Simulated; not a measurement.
Runs of the program on AlGaP2. The structure is tetragonal, space group P-4m2 (No. 115). Conventional cell: a = 3.865 Å, b = 3.865 Å, c = 5.456 Å, α = 90.00°, β = 90.00°, γ = 90.00°. Ga (site symmetry -4m2) is surrounded by 4 P at 2.37 Å. P (site symmetry 2mm) has 2 Al at 2.36 Å and 2 Ga at 2.37 Å as nearest neighbours. Around Al (site symmetry -4m2) lie 4 P at 2.36 Å. The cell comes from a database or a generator and needn't be the stable form of this composition.

```csv
task,level,cutoff (eV),gap on the mesh (eV),pressure (GPa),V0 of scaled cells (Å³/atom),B0 (GPa),largest force (eV/Å)
band structure,r2SCAN,252,1.92,0.2,-,-,0.02
band structure,PBEsol,252,1.50,-0.4,-,-,0.05
band structure,LDA,252,1.49,(c),-,-,0.08
equation of state,LDA,-,-,-,19.83,(b),-
equation of state,PBEsol,-,-,-,20.29,86,-
band structure,PBE,252,(a),2.0,-,-,0.05
```

Alike in all rows: potentials or basis all-electron LAPW, scalar-relativistic; no spin polarisation; cell as given; k mesh 7 × 7 × 5; smearing fermi-dirac 0.05 eV; basis error allowed 0.002 eV/atom.

Q: Fill in the values left out.

A: (a) 1.63; (b) 90; (c) -2.3.

Caveats: the cell was scaled at fixed shape and fractional positions, which overstates the stiffness of a crystal with free parameters, most of all of layers and chains (some runs).

A k mesh can miss the band edges, and the runs leave out spin-orbit coupling on Ga.

Wall time of the runs with 4 atoms in the input: PBE band structure, 21 s; PBEsol band structure, 22 s; LDA band structure, 23 s; r2SCAN band structure, 24 s; LDA equation of state, 2.4 min; PBEsol equation of state, 2.4 min. They ran on 2 threads of Arm Neoverse V1 or Arm Neoverse V2. The times give a sense of scale, and aren't a controlled comparison. The hosts were shared with other jobs. The program was a development build.
